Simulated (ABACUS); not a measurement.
CdTe under changes of volume

One of the cells (35.334 Å³/atom); the others are scaled copies at fixed shape and fractional positions:

```
CELL_PARAMETERS angstrom
4.63327 0.00000 0.00000
-2.31663 4.01253 0.00000
0.00000 0.00000 7.60243
ATOMIC_POSITIONS crystal
Te 0.66667 0.33333 0.87464
Te 0.33333 0.66667 0.37464
Cd 0.66667 0.33333 0.50036
Cd 0.33333 0.66667 0.00036
```

Measurements of this composition are mostly on another form, of space group No. 216.

- Program: ABACUS 3.10.1
- Functional: PBEsol
- Potentials or basis: PseudoDojo NC SR 0.4.1 PBEsol standard
- Cutoff: 1401 eV
- Density cutoff: 5606 eV
- Basis: plane waves
- k mesh: 7 × 7 × 4
- Occupations: fermi-dirac, width 0.05 eV
- Spin: no spin polarisation

```tsv
volume (Å³/atom)	energy over the lowest point (meV/atom)	pressure (GPa)	gap on the mesh (eV)	largest force (eV/Å)
33.214	3.81	1.3	0.77	0.004
33.921	0.00	0.4	0.71	0.001
34.628	0.15	-0.5	0.65	0.002
35.334	?	?	?	?
36.041	10.61	-1.9	0.53	0.007
36.748	20.16	-2.5	0.47	0.010
37.454	32.17	-3.0	0.41	0.012
```

Problem. What does the run at 35.334 Å³/atom give?

Solution. Energy over the lowest point 3.82 meV/atom; pressure -1.2 GPa; gap on the mesh 0.58 eV; largest force 0.005 eV/Å.

Worked out: A Birch-Murnaghan fit of order 3 (a polynomial in V^(-2/3)) to the other rows has its minimum at 34.24 Å³/atom with B0 = V·E''(V) = 41 GPa and B' = 4.8 at fixed shape and positions, which overstates the stiffness. It gives 3.82 meV/atom at 35.334 Å³/atom, against the run's 3.82, and -dE/dV = -1.2 GPa, against -1.2. A straight line through the other rows of the gap, of slope -3 eV per unit of ln V (its deformation potential), gives 0.59 eV, against the run's 0.58.

Energies are extrapolated to zero smearing.

Caveats: spin-orbit coupling is left out, which moves the levels of the heavy elements.

Timing: 7 timed runs behind this (PBEsol equation of state; inputs of 4 atoms) needed 86 to 91 s of wall time each (median 90 s), on 4 MPI ranks of AMD EPYC 9R45 (Zen 5). Launch command: `OMP_NUM_THREADS=1 mpirun -np 4 abacus > log`. The hosts were shared with other jobs, which can slow a run.
